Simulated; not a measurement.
**Stiffness of Th from strained cells**

```yaml
crystal:
  lattice:
    - [0.00000, 2.54215, 2.54215]
    - [2.54215, 0.00000, 2.54215]
    - [2.54215, 2.54215, 0.00000]
  atoms:
    - { symbol: Th, position: [0.00000, 0.00000, 0.00000] }
```

The conventional cell has a = 5.084 Å, b = 5.084 Å, c = 5.084 Å, α = 90.00°, β = 90.00°, γ = 90.00°. Around Th (atom 1) lie 12 Th at 3.60 Å.

The cell is COD entry 9008485, as deposited and not checked against the literature; nothing was relaxed.

No spin–orbit coupling, which matters for the heavy atoms here.

Theory: DFT, PBE, all-electron LAPW, scalar-relativistic.

Numerical set-up: a Γ-centred 14×14×14 k mesh, Fermi–Dirac smearing of 0.05 eV, basis error target 1 meV/atom, no spin polarisation.

The unstrained cell is at -1.28 GPa. Large strains and very small stresses are left out. Each strain is applied once, with fractional coordinates held (clamped ions), and σ below is the change of stress, positive in tension. One finite strain gives stress–strain coefficients at this pressure with an error of the order of the strain times third-order constants, a few per cent for each per cent of strain. In a metal the k mesh adds noise of tens of per cent to soft shears.

Question: Estimate the stiffness probed by this change, and the stress that it gives: z strained by -3 % at fixed volume.

Answer: σzz − σxx = -2.41 GPa and εzz − εxx = -0.0453, so C11 − C12 = (σzz − σxx)/(εzz − εxx) = 53 GPa.

Question: Estimate the stiffness probed by this change, and the stress that it gives: xy engineering shear strain of -3 %.

Answer: σxy = -1.80 GPa and γxy = 2εxy = -0.0300, so C44 (clamped ions) = σxy/γxy = 60 GPa.

Question: Scaling the volume by 0.9700 and 1.0300 gives 0.44 GPa and -2.73 GPa. Combine this with the best C11 − C12 to estimate C11 and C12.

Answer: B = −ΔP/Δln V = 52.9 GPa = (C11 + 2 C12)/3; with C11 − C12 = 53.0 GPa, C11 = B + (2/3)(C11 − C12) = 88 GPa and C12 = B − (C11 − C12)/3 = 35 GPa.

Timing: 5 timed runs behind this needed 7.5 to 24 s of wall time each (median 11 s), on one thread (processor not recorded). The program was a development build.
